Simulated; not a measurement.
## Relaxing ZrRu

Computed with an electronic-structure code, DFT PBE, scalar-relativistic, plane waves, PAW. Settings: 420 eV cutoff, 14×14×14 k-mesh, Gaussian smearing of 0.10 eV, no spin polarisation.

What was changed: relaxed at 90 GPa.

Other phases may be more stable at this pressure.

Command:

```bash
dft run input.yaml --threads 1 --pin off --max-ram 1331MiB --backend cpu --events-out ev --progress --plain --runs-dir out
```

Input:

```yaml
crystal:
  lattice:
    - [2.9920595425, 0.0, 0.0]
    - [0.0, 2.9920595425, 0.0]
    - [0.0, 0.0, 2.9920595425]
  atoms:
    - { symbol: Zr, position: [0.5, 0.5, 0.5] }
    - { symbol: Ru, position: [0.0, 0.0, 0.0] }
basis:
  ecutwfc: 420
kpoints:
  mp_grid: { grid: [14, 14, 14] }
hamiltonian:
  xc: pbe
scf:
  occupations: { method: gaussian, width: 0.1 }
output:
  forces: true
  stress: true
  eigenvalues: true
relax:
  adjacent_minimum: "off"
  f_tol: 0.008
  max_steps: 50
  cell: { stress_tol: 0.08, p_target: 90.0 }
```

F is the free energy. Steps run on the plane waves of an earlier cell, but the last one, and at times one on the way, on a freshly chosen basis, so a repeated geometry can differ a little in energy. The relaxation lowers the enthalpy F + PV at the target pressure, so F itself can rise.

At step 2 F + PV rises: a step can overshoot before the optimiser corrects it.

Steps:

```tsv
step	F − F(1) (eV)	largest force component (eV/Å)	V (Å³/atom)	P (GPa)
1	0.0000	0.000	13.393	83.86
2	0.5584	0.000	12.911	102.65
3	0.1746	0.000	13.232	89.80
4	0.1807	0.000	13.226	90.00
5	0.1810	0.000	13.226	90.01
```

Relaxed structure:

```cif
data_structure
_symmetry_space_group_name_H-M 'P 1'
_symmetry_Int_Tables_number 1
_cell_length_a 2.9796
_cell_length_b 2.9796
_cell_length_c 2.9796
_cell_angle_alpha 90.000
_cell_angle_beta 90.000
_cell_angle_gamma 90.000
_cell_volume 26.45
loop_
_atom_site_label
_atom_site_type_symbol
_atom_site_fract_x
_atom_site_fract_y
_atom_site_fract_z
_atom_site_occupancy
Zr1 Zr 0.50000 0.50000 0.50000 1
Ru1 Ru 0.00000 0.00000 0.00000 1
```

Symmetry: Pm-3m, No. 221, cubic system. Conventional cell: a = 2.980 Å, b = 2.980 Å, c = 2.980 Å, α = 90.00°, β = 90.00°, γ = 90.00°. Zr (site symmetry m-3m) has 8 Ru at 2.58 Å as nearest neighbours. Around Ru (site symmetry m-3m) lie 8 Zr at 2.58 Å.

The run converged. The run took roughly 19 core-seconds.